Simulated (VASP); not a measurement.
Runs of VASP 6.6.1 on TePtSe. It takes space group P3m1 (No. 156, trigonal). Conventional cell: a = 3.908 Å, b = 3.908 Å, c = 5.342 Å, α = 90.00°, β = 90.00°, γ = 120.00°. Around Pt (site symmetry 3m) lie 3 Se at 2.59 Å and 3 Te at 2.65 Å. Around Te (site symmetry 3m) lie 3 Pt at 2.65 Å. Around Se (site symmetry 3m) lie 3 Pt at 2.59 Å. The cell comes from a database or a generator and needn't be the stable form of this composition.

| level | gap on the mesh (eV) | pressure (GPa) | relaxed volume (Å³/atom) | largest force (eV/Å) |
| --- | --- | --- | --- | --- |
| AM05 | none | 0.0 | (a) | - |
| PW91 | none | 0.0 | 23.54 | 0.01 |
| RPBE | 0.86 | 0.0 | 33.93 | 0.01 |
| PBE | none | 0.0 | (b) | 0.01 |
| r2SCAN | none | 0.0 | 23.56 | 0.01 |

Alike in all rows: task relaxation of cell and atoms; potentials or basis VASP PAW PBE potentials, release 64 (Pt, Te, Se); no spin polarisation; cell relaxed; k mesh 8 × 8 × 5; cutoff (eV) 600; smearing fermi-dirac 0.05 eV.

Estimate the missing entries.

(a) 21.98; (b) 23.52.

Caveats: the PAW data sets were made with another functional, which shifts forces and pressure a little (some runs); the volume moved by over 15 % at a fixed basis, so the end points are rough (some runs); spin-orbit coupling is left out, which moves the levels of the heavy elements (some runs); an odd mesh through Γ misses points on the zone boundary, where band edges often lie (some runs); this functional lacks dispersion, which binds the layers, so the pressure and a relaxed spacing across them are unreliable, and here the layers came unbound (some runs).

A k mesh can miss the band edges, and the runs leave out spin-orbit coupling on Pt, Se, Te.

A gap of «none» marks a metal or a gap under the smearing width.

Wall-clock times with 3 atoms in the input: PBE cell relaxation, 3 min; r2SCAN cell relaxation, 3.5 min; PW91 cell relaxation, 3.7 min; AM05 cell relaxation, 3.8 min; RPBE cell relaxation, 17 min. They ran on one MPI rank of Intel Xeon 6975P-C (Granite Rapids). Launch command: `mpirun -np 1 vasp_std > vasp.out`. Each time covers all that its run computed. The hosts were shared with other jobs, which can slow a run.
